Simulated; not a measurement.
Theory: DFT PBE, scalar-relativistic, plane waves, PAW. All cells share a 420 eV cutoff and Γ-centred k meshes spaced at most 0.3 Å⁻¹ (0.19 for metals, 2π included).

Temperature and zero-point effects are left out. Larger cells and other orderings weren't all tried, so the list isn't exhaustive. For metals, differences of a few meV/atom aren't resolved. No dispersion correction is applied, so the spacing between layers, chains or molecules is poorly fixed, and with it the volume and density (PtS2 P-3m1). Spin–orbit coupling is left out. No run is spin-polarised.

3 distinct structures were compared, and 2 of them are shown here.

(1) Which of these relaxed structures of PtS2 is the lowest in energy?
A.

```
Pt S
1.0
     3.57652    0.00000    0.00000
    -1.78826    3.09735    0.00000
     0.00000    0.00000    6.49701
Pt S
1 2
Cartesian
  0.0000 0.0000 0.0000
  0.0000 2.0649 1.2276
  1.7883 1.0325 5.2694
```

B.

```
Pt S
1.0
     3.97821    0.00000    0.00000
     0.00000    3.97821    0.00000
     0.00000    0.00000    3.34598
Pt S
1 2
Direct
  0.00000 0.00000 0.00000
  0.00000 0.50000 0.50000
  0.50000 0.00000 0.50000
```

Results:

(1) A. The P-3m1 (No. 164) one; the other lies 811 meV/atom higher.

Timing: 5 of the runs behind this (PBE cell relaxation) needed 11 s to 1.8 min of wall time each (median 30 s), on 1 to 4 threads of Arm Neoverse V2 (where recorded). Some hosts were shared with other jobs. The program was a development build.
